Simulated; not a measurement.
**SnPt under pressure**

All numbers below come from DFT PBEsol, scalar-relativistic, plane waves, PAW. (420 eV cutoff, 12×12×8 k-mesh, Gaussian smearing of 0.10 eV, no spin polarisation)

The relaxed crystal:

```
Sn Pt
1.0
     4.12410    0.00000    0.00000
    -2.06205    3.57157    0.00000
     0.00000    0.00000    5.43921
Sn Pt
2 2
Cartesian
  0.0000 2.3810 1.3598
  2.0620 1.1905 4.0794
  0.0000 0.0000 0.0000
  0.0000 0.0000 2.7196
```

Cell and atoms are relaxed at each pressure within the symmetry of the start, at zero temperature, so transitions that lower the symmetry aren't seen. The k-mesh given is that at zero pressure and may differ at others. a, b and c are the lengths of the cell vectors above.

Spin–orbit coupling is left out, which can shift energies with elements as heavy as these.

```csv
P (GPa),V (Å³/atom),V/V0,a (Å),b (Å),c (Å)
-2,20.32,1.014,4.147,4.147,5.458
0,20.03,1.000,4.124,4.124,5.439
2,19.77,0.987,4.103,4.103,5.423
5,19.40,0.969,4.074,4.074,5.400
10,18.89,0.943,4.032,4.032,5.366
20,18.04,0.901,3.962,3.962,5.309
40,16.82,0.840,3.857,3.857,5.223
```

(1) What bulk modulus and pressure derivative fit these points?

(2) Which cell vector or vectors give way most up to 40 GPa?

Answers

(1) A third-order Birch–Murnaghan fit gives B0 = 147 GPa and B0' = 5.1.

(2) a and b: the changes are a -6.5 %, b -6.5 %, c -4.0 %.

Cost: 7 of the runs behind this (inputs of 4 atoms) took 83 s to 2.1 min of wall time each (median 1.7 min), on one thread of Arm Neoverse N1 or Arm Neoverse V2. Of these: PBEsol cell relaxation, 83 s. Launch command: `dft run input.yaml --threads 1 --pin off --max-ram 2560MiB --backend cpu --events-out ev --progress --plain --runs-dir out`. The hosts were shared, so the times are rough. The program was a development build.
